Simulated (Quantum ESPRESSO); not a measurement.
# ZrSiS (P4/nmm) in Quantum ESPRESSO: single point with PBE

Aim: the single point of ZrSiS with PBE.

All numbers are computed with Quantum ESPRESSO 7.5; they aren't measurements. Logs are shortened: lines on timing, memory, paths and dates and some standing lists are left out, and cuts for length are marked.

**1. The crystal as given**

Symmetry: P4/nmm, No. 129, tetragonal system. The conventional cell has a = 3.544 Å, b = 3.544 Å, c = 8.055 Å, α = 90.00°, β = 90.00°, γ = 90.00°. Around Zr (site symmetry 4mm) lie 5 S at 2.65 to 2.82 Å and 4 Si at 2.82 Å. Around S (site symmetry 4mm) lie 5 Zr at 2.65 to 2.82 Å. Around Si (site symmetry -4m2) lie 4 Si at 2.51 Å and 4 Zr at 2.82 Å.

**2. Single point, PBE**

The input, run.py:

```python
import numpy as np
from ase.calculators.espresso import Espresso, EspressoProfile
from ase.io import read

atoms = read('ZrSiS.xyz')

input_data = {
    'control': {'calculation': 'scf', 'prefix': 'pwscf', 'outdir': './tmp', 'tprnfor': True, 'tstress': True, 'disk_io': 'nowf'},
    'system': {'ecutwfc': 55.0, 'ecutrho': 440.0, 'nbnd': 31, 'occupations': 'smearing', 'smearing': 'fd', 'degauss': 0.00367493},
    'electrons': {'conv_thr': 1.2e-09, 'electron_maxstep': 120, 'mixing_beta': 0.5},
}
pseudopotentials = {'Si': 'Si.pbe-n-rrkjus_psl.1.0.0.UPF', 'S': 's_pbe_v1.4.uspp.F.UPF', 'Zr': 'Zr_pbe_v1.uspp.F.UPF'}
profile = EspressoProfile(command='pw.x', pseudo_dir='pseudo')
dft = Espresso(profile=profile, input_data=input_data, pseudopotentials=pseudopotentials, kpts=(8, 8, 4), koffset=(0, 0, 0))
atoms.calc = dft

print(f'energy {atoms.get_potential_energy():.8f} eV')
print('forces (eV/A)')
print(np.round(atoms.get_forces(), 6))
print('stress (eV/A^3, Voigt)')
print(np.round(atoms.get_stress(), 8))
print(f'Fermi level {dft.get_fermi_level():.4f} eV')
```

The input, ZrSiS.xyz:

```xyz
6
Lattice="3.5440000000 0.0000000000 0.0000000000 0.0000000000 3.5440000000 0.0000000000 0.0000000000 0.0000000000 8.0550000000" Properties=species:S:1:pos:R:3 pbc="T T T"
Zr     1.7720000000      0.0000000000      5.8600125000
Zr     0.0000000000      1.7720000000      2.1949875000
S      1.7720000000      0.0000000000      3.0447900000
S      0.0000000000      1.7720000000      5.0102100000
Si     1.7720000000      1.7720000000      0.0000000000
Si     0.0000000000      0.0000000000      0.0000000000
```

Potentials or basis: SSSP 1.3 efficiency PBE.

Command:

```
$ OMP_NUM_THREADS=1 python run.py
```

Output:

```text
energy -3671.96666446 eV
forces (eV/A)
[[ 0.        0.        0.320555]
 [ 0.        0.       -0.320555]
 [ 0.        0.        0.112133]
 [ 0.        0.       -0.112133]
 [ 0.        0.        0.      ]
 [ 0.        0.        0.      ]]
stress (eV/A^3, Voigt)
[-0.01127589 -0.01127589 -0.01178455 -0.         -0.         -0.        ]
Fermi level 12.9810 eV
```

espresso.pwi:

```text
&CONTROL
   calculation      = 'scf'
   tstress          = .true.
   tprnfor          = .true.
   outdir           = './tmp'
   prefix           = 'pwscf'
   disk_io          = 'nowf'
   pseudo_dir       = 'pseudo'
/
&SYSTEM
   nbnd             = 31
   ecutwfc          = 55.0
   ecutrho          = 440.0
   occupations      = 'smearing'
   degauss          = 0.00367493
   smearing         = 'fd'
   ntyp             = 3
   nat              = 6
   ibrav            = 0
/
&ELECTRONS
   electron_maxstep = 120
   conv_thr         = 1.2e-09
   mixing_beta      = 0.5
/
&IONS
/
&CELL
/
&FCP
/
&RISM
/
ATOMIC_SPECIES
Zr 91.224 Zr_pbe_v1.uspp.F.UPF
S 32.06 s_pbe_v1.4.uspp.F.UPF
Si 28.085 Si.pbe-n-rrkjus_psl.1.0.0.UPF

K_POINTS automatic
8 8 4  0 0 0

CELL_PARAMETERS angstrom
3.54400000000000 0.00000000000000 0.00000000000000
0.00000000000000 3.54400000000000 0.00000000000000
0.00000000000000 0.00000000000000 8.05500000000000

ATOMIC_POSITIONS angstrom
Zr 1.7720000000 0.0000000000 5.8600125000  
Zr 0.0000000000 1.7720000000 2.1949875000  
S 1.7720000000 0.0000000000 3.0447900000  
S 0.0000000000 1.7720000000 5.0102100000  
Si 1.7720000000 1.7720000000 0.0000000000  
Si 0.0000000000 0.0000000000 0.0000000000
```

espresso.pwo:

```text
This program is part of the open-source Quantum ESPRESSO suite
     for quantum simulation of materials; please cite
         "P. Giannozzi et al., J. Phys.:Condens. Matter 21 395502 (2009);
         "P. Giannozzi et al., J. Phys.:Condens. Matter 29 465901 (2017);
         "P. Giannozzi et al., J. Chem. Phys. 152 154105 (2020);
     in publications or presentations arising from this work. More details at

Warning: card &CELL ignored
Warning: card &FCP ignored
Warning: card &RISM ignored

     Message from routine setup:
     using ibrav=0 with symmetry is DISCOURAGED, use correct ibrav instead

     G-vector sticks info
     --------------------
     sticks:   dense  smooth     PW     G-vecs:    dense   smooth      PW
     Sum        1565     777    241               106401    37647    6191

     Using Slab Decomposition

     bravais-lattice index     =            0
     lattice parameter (alat)  =       6.6972  a.u.
     unit-cell volume          =     682.7309 (a.u.)^3
     number of atoms/cell      =            6
     number of atomic types    =            3
     number of electrons       =        44.00
     number of Kohn-Sham states=           31
     kinetic-energy cutoff     =      55.0000  Ry
     charge density cutoff     =     440.0000  Ry
     scf convergence threshold =      1.2E-09
     mixing beta               =       0.5000
     number of iterations used =            8  plain     mixing
     Exchange-correlation= PBE
                           (   1   4   3   4   0   0   0)

     celldm(1)=   6.697189  celldm(2)=   0.000000  celldm(3)=   0.000000
     celldm(4)=   0.000000  celldm(5)=   0.000000  celldm(6)=   0.000000

     crystal axes: (cart. coord. in units of alat)
               a(1) = (   1.000000   0.000000   0.000000 )
               a(2) = (   0.000000   1.000000   0.000000 )
               a(3) = (   0.000000   0.000000   2.272856 )

     reciprocal axes: (cart. coord. in units 2 pi/alat)
               b(1) = (  1.000000  0.000000  0.000000 )
               b(2) = (  0.000000  1.000000  0.000000 )
               b(3) = (  0.000000  0.000000  0.439975 )

     PseudoPot. # 1 for Zr read from file:
     Zr_pbe_v1.uspp.F.UPF
     Pseudo is Ultrasoft + core correction, Zval = 12.0
     Generated by new atomic code, or converted to UPF format
     Using radial grid of  887 points,  6 beta functions with:
                l(1) =   0
                l(2) =   0
                l(3) =   1
                l(4) =   1
                l(5) =   2
                l(6) =   2
     Q(r) pseudized with  6 coefficients,  rinner =    1.200   1.200   1.200
                                                       1.200   1.200

     PseudoPot. # 2 for S  read from file:
     s_pbe_v1.4.uspp.F.UPF
     Pseudo is Ultrasoft + core correction, Zval =  6.0
     Generated by new atomic code, or converted to UPF format
     Using radial grid of  907 points,  6 beta functions with:
                l(1) =   0
                l(2) =   0
                l(3) =   1
                l(4) =   1
                l(5) =   2
                l(6) =   2
     Q(r) pseudized with  8 coefficients,  rinner =    1.300   1.300   1.300
                                                       1.300   1.300

     PseudoPot. # 3 for Si read from file:
     Si.pbe-n-rrkjus_psl.1.0.0.UPF
     Pseudo is Ultrasoft + core correction, Zval =  4.0
     Generated using "atomic" code by A. Dal Corso  v.5.1
     Using radial grid of 1141 points,  6 beta functions with:
                l(1) =   0
                l(2) =   0
                l(3) =   1
                l(4) =   1
                l(5) =   2
                l(6) =   2
     Q(r) pseudized with 0 coefficients

     atomic species   valence    mass     pseudopotential
     Zr               12.00    91.22400     Zr( 1.00)
     S                 6.00    32.06000     S ( 1.00)
     Si                4.00    28.08500     Si( 1.00)

     16 Sym. Ops., with inversion, found ( 8 have fractional translation)

   Cartesian axes

     site n.     atom                  positions (alat units)
         1        Zr     tau(   1) = (   0.5000000   0.0000000   1.6535024  )
         2        Zr     tau(   2) = (   0.0000000   0.5000000   0.6193531  )
         3        S      tau(   3) = (   0.5000000   0.0000000   0.8591394  )
         4        S      tau(   4) = (   0.0000000   0.5000000   1.4137161  )
         5        Si     tau(   5) = (   0.5000000   0.5000000   0.0000000  )
         6        Si     tau(   6) = (   0.0000000   0.0000000   0.0000000  )

     number of k points=    45  Fermi-Dirac smearing, width (Ry)=  0.0037
                       cart. coord. in units 2pi/alat
        k(    1) = (   0.0000000   0.0000000   0.0000000), wk =   0.0078125
        k(    2) = (   0.0000000   0.0000000   0.1099938), wk =   0.0156250
        k(    3) = (   0.0000000   0.0000000  -0.2199876), wk =   0.0078125
        k(    4) = (   0.0000000   0.1250000   0.0000000), wk =   0.0312500
        k(    5) = (   0.0000000   0.1250000   0.1099938), wk =   0.0625000
        k(    6) = (   0.0000000   0.1250000  -0.2199876), wk =   0.0312500
[... 37 lines left out ...]
        k(   44) = (  -0.5000000  -0.5000000   0.1099938), wk =   0.0156250
        k(   45) = (  -0.5000000  -0.5000000  -0.2199876), wk =   0.0078125

     Dense  grid:   106401 G-vectors     FFT dimensions: (  48,  48, 108)

     Smooth grid:    37647 G-vectors     FFT dimensions: (  32,  32,  72)

     Initial potential from superposition of free atoms

     starting charge      43.9945, renormalised to      44.0000

     negative rho (up, down):  1.222E-01 0.000E+00
     Starting wfcs are   42 randomized atomic wfcs

     Self-consistent Calculation

     iteration #  1     ecut=    55.00 Ry     beta= 0.50
     Davidson diagonalization with overlap
     ethr =  1.00E-02,  avg # of iterations =  3.2

     Threshold (ethr) on eigenvalues was too large:
     Diagonalizing with lowered threshold

     Davidson diagonalization with overlap
     ethr =  5.49E-04,  avg # of iterations =  2.6

     negative rho (up, down):  1.238E-01 0.000E+00

     total energy              =    -269.78665759 Ry
     estimated scf accuracy    <       0.24833991 Ry

     iteration #  2     ecut=    55.00 Ry     beta= 0.50
     Davidson diagonalization with overlap
     ethr =  5.64E-04,  avg # of iterations =  3.7
[... 78 lines left out ...]
     iteration # 11     ecut=    55.00 Ry     beta= 0.50
     Davidson diagonalization with overlap
     ethr =  3.58E-12,  avg # of iterations =  2.8

     negative rho (up, down):  1.253E-01 0.000E+00

     End of self-consistent calculation

          k = 0.0000 0.0000 0.0000 (  4683 PWs)   bands (ev):

   -36.6047 -36.6029 -14.7274 -14.6660 -14.5878 -14.5878 -14.5814 -14.5814
    -2.0695  -0.6490   1.2086   7.0169   7.6980   8.9143   8.9143   9.6950
    10.3656  10.3656  10.6360  10.7001  10.7001  11.6606  13.1968  13.6141
    14.1161  14.1354  14.1354  14.3580  16.0541  16.8134  16.8134

          k = 0.0000 0.0000 0.1100 (  4696 PWs)   bands (ev):

   -36.6046 -36.6031 -14.7212 -14.6724 -14.5873 -14.5873 -14.5818 -14.5818
    -2.0357  -0.7107   1.2321   6.6669   8.4132   8.9307   8.9307   9.7599
    10.3007  10.3007  10.5051  10.7318  10.7318  11.0155  13.4832  13.8240
    14.1417  14.2340  14.2340  14.3289  15.5330  16.6415  16.6415
[... 274 lines left out ...]
          k = 0.3750-0.5000-0.2200 (  4732 PWs)   bands (ev):

   -36.5763 -36.5763 -14.7950 -14.7950 -14.7528 -14.7528 -14.6374 -14.6374
    -0.6309  -0.6309   4.9678   4.9678   6.6041   6.6041   7.6472   7.6472
     8.9071   8.9071   9.3333   9.3333  10.5618  10.5618  14.1236  14.1236
    15.4957  15.4957  16.0982  16.0982  17.2796  17.2796  17.5524

          k =-0.5000-0.5000 0.0000 (  4696 PWs)   bands (ev):

   -36.5742 -36.5742 -14.7920 -14.7920 -14.7797 -14.7797 -14.6335 -14.6335
    -0.6467  -0.6467   5.6315   5.6315   6.6770   6.6770   6.9955   6.9955
     8.4652   8.4652   9.0476   9.0476  10.6762  10.6762  15.7317  15.7317
    15.7914  15.7914  16.1857  16.1857  16.3960  16.3960  17.4552

          k =-0.5000-0.5000 0.1100 (  4664 PWs)   bands (ev):

   -36.5742 -36.5742 -14.7909 -14.7909 -14.7808 -14.7808 -14.6335 -14.6335
    -0.6439  -0.6439   5.6471   5.6471   6.6541   6.6541   6.7915   6.7915
     8.8404   8.8404   9.0484   9.0484  10.6761  10.6761  14.7826  14.7826
    15.7634  15.7634  16.1857  16.1857  16.6947  16.6947  17.6366

          k =-0.5000-0.5000-0.2200 (  4712 PWs)   bands (ev):

   -36.5742 -36.5742 -14.7893 -14.7893 -14.7824 -14.7824 -14.6335 -14.6335
    -0.6411  -0.6411   5.6635   5.6635   6.6305   6.6305   6.6382   6.6382
     9.0492   9.0492   9.1922   9.1922  10.6760  10.6760  14.1340  14.1340
    15.7952  15.7952  16.1857  16.1857  16.7499  16.7499  17.7054

     the Fermi energy is    12.9810 ev

!    total energy              =    -269.88459555 Ry
     estimated scf accuracy    <          1.0E-11 Ry
     smearing contrib. (-TS)   =      -0.00065687 Ry
     internal energy E=F+TS    =    -269.88393868 Ry

     The total energy is F=E-TS. E is the sum of the following terms:
     one-electron contribution =     -33.58979373 Ry
     hartree contribution      =      38.35771214 Ry
     xc contribution           =     -65.20410415 Ry
     ewald contribution        =    -209.44775294 Ry

     convergence has been achieved in  11 iterations

     negative rho (up, down):  1.253E-01 0.000E+00

     Forces acting on atoms (cartesian axes, Ry/au):

     atom    1 type  1   force =     0.00000000    0.00000000    0.01246760
     atom    2 type  1   force =     0.00000000    0.00000000   -0.01246760
     atom    3 type  2   force =     0.00000000    0.00000000    0.00436129
     atom    4 type  2   force =     0.00000000    0.00000000   -0.00436129
     atom    5 type  3   force =     0.00000000    0.00000000    0.00000000
     atom    6 type  3   force =     0.00000000    0.00000000    0.00000000

     Total force =     0.018680     Total SCF correction =     0.000007

     Computing stress (Cartesian axis) and pressure

     negative rho (up, down):  1.253E-01 0.000E+00
          total   stress  (Ry/bohr**3)                   (kbar)     P=       18.34
   0.00012281   0.00000000   0.00000000           18.07        0.00        0.00
   0.00000000   0.00012281   0.00000000            0.00       18.07        0.00
   0.00000000   0.00000000   0.00012835            0.00        0.00       18.88

=------------------------------------------------------------------------------=
   JOB DONE.
=------------------------------------------------------------------------------=
```

It took 2.7 min on 1 thread of Arm Neoverse V1, shared host; peak memory 0.51 GiB.

Results:

```
Free energy            : -3671.9670 eV
Pressure               : 1.8 GPa
Largest force          : 0.321 eV/Å
Band gap on the k mesh : none (metal or under the smearing width)
```

Forces in eV/Å, atoms in the order of the input:
```
Zr   0.000  0.000  0.321
Zr   0.000  0.000 -0.321
S    0.000  0.000  0.112
S    0.000  0.000 -0.112
Si   0.000  0.000  0.000
Si   0.000  0.000  0.000
```
